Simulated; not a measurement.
# CsSbO2: single run

The command:

```bash
dft run input.yaml --threads 1 --pin off --max-ram 2560MiB --backend cpu --events-out ev --progress --plain --runs-dir out
```

The input file (plane waves):

```yaml
crystal:
  lattice:
    - [4.026863, 4.856907, 0.0]
    - [4.026863, -4.856907, 0.0]
    - [2.929064, 0.0, -4.705739]
  atoms:
    - { symbol: Cs, position: [0.64782, 0.35218, 0.75] }
    - { symbol: Cs, position: [0.35218, 0.64782, 0.25] }
    - { symbol: Sb, position: [0.08025, 0.91975, 0.75] }
    - { symbol: Sb, position: [0.91975, 0.08025, 0.25] }
    - { symbol: O, position: [0.7868, 0.8742, 0.7015] }
    - { symbol: O, position: [0.1258, 0.2132, 0.7985] }
    - { symbol: O, position: [0.2132, 0.1258, 0.2985] }
    - { symbol: O, position: [0.8742, 0.7868, 0.2015] }
  symmetry: { tolerance: 0.0003 }
kpoints:
  mp_grid: { grid: [1, 1, 1], shift: [0, 0, 0] }
magnetization:
  spin_polarized: false
scf:
  occupations: { method: fermi_dirac }
  max_iter: 80
hamiltonian:
  pseudopotentials: { kind: paw }
  xc: r2scan
basis:
  ecutwfc: 500
output:
  forces: true
  stress: true
  eigenvalues: true
```

Origin of the cell: a database entry, scaled a little.

The smearing width isn't typed, so it takes its default of 0.1 eV.

Output (shortened):

```
Pseudopotentials: kind: paw
Pseudopotential: Cs, paw, valence charge 9, recommended cutoff 500 eV (meta_gga), Cs.paw
Pseudopotential: Sb, paw, valence charge 15, recommended cutoff 500 eV (meta_gga), Sb.paw
Pseudopotential: O, paw, valence charge 6, recommended cutoff 500 eV (meta_gga), O.paw
Functional definition: r2SCAN
  exchange = r2scan_x(k0 = k0, k1 = k1, a1 = a1)
  correlation = r2scan_c
Crystal: 8 atoms, lattice volume = 184.071 Å³
Basis set: ecut = 500 eV, 4687 PW (Γ), exchange–correlation on 192×192×180 points (64 copies of the dense FFT grid, shifted against one another)
Bands: 44, of which v1, the nominal top of the filled ones, is band 36 counted from 1 (35 counted from 0)
Symmetry: 4 space group operations
[… 11 lines left out …]
Initial density: superposition of atomic densities (neutral atoms: chi_scale 0, normalization atom), corrected by the library's trained network
Functional: x = r2scan, c = r2scan; τ floored in thin density (d = 2e-4 eV/Å³)
SCF iter   1: F=—  HF=-26646.606020 eV  Δρ=1.07e-2  dr2=1.96e-1  dr2_τ=3.09e-1
SCF iter   2: F=—  HF=-26646.767397 eV  Δρ=5.65e-3  dr2=3.49e-2  dr2_τ=4.42e-3  defer=1
SCF iter   3: F=—  HF=-26646.768638 eV  Δρ=1.98e-3  dr2=7.23e-3  dr2_τ=5.06e-4  defer=1
SCF iter   4: F=—  HF=-26646.769476 eV  Δρ=4.15e-4  dr2=4.44e-4  dr2_τ=1.70e-5  defer=1
SCF iter   5: F=—  HF=-26646.769634 eV  Δρ=1.91e-4  dr2=7.42e-5  dr2_τ=4.72e-6  defer=1
SCF iter   6: F=—  HF=-26646.769646 eV  Δρ=2.77e-5  dr2=1.52e-6  dr2_τ=5.67e-8  defer=1
SCF iter   7: F=-26646.769646 eV  HF=-26646.769646 eV  Δρ=7.11e-6  dr2=9.04e-8  dr2_τ=3.27e-9
SCF 1 converged in 7 iterations: F = -26646.769646 eV  dr2 = 9.04e-8
SCF converged after 7 iterations
Free energy (F): -26646.769646 eV
Harris-Foulkes:  -26646.769646 eV  (|F-HF|=4.51e-8)
Internal energy: -26646.769646 eV  (E = F + TS)
E sigma→0 (E₀):  -26646.769646 eV
Fermi energy:    8.335160 eV
[… 21 lines left out …]
  atom   4  Sb     0.000000    -0.874204     0.000000
  atom   5  O     -0.475285    -0.907355    -0.196933
  atom   6  O      0.475285    -0.907355     0.196933
  atom   7  O      0.475285     0.907355     0.196933
  atom   8  O     -0.475285     0.907355    -0.196933
  max |Σ_I F_I| component: 1.11e-16 eV/Å
--- Stress (GPa, compression-positive) ---
        4.361559      -0.000000       0.530448
       -0.000000       0.881651      -0.000000
        0.530464      -0.000000       4.703628
  P = ⅓ Tr σ = 3.3156 GPa (33.156 kbar)
```

What went wrong?

It holds one k-point for a small cell: `kpoints.mp_grid.grid` typed as [1, 1, 1]. Self-consistency was reached. Its numbers aren't properties of the system.

It ran for 6.5 s on 1 thread of Arm Neoverse V2 (shared host), peak memory 0.75 GiB, from the program's own first density.
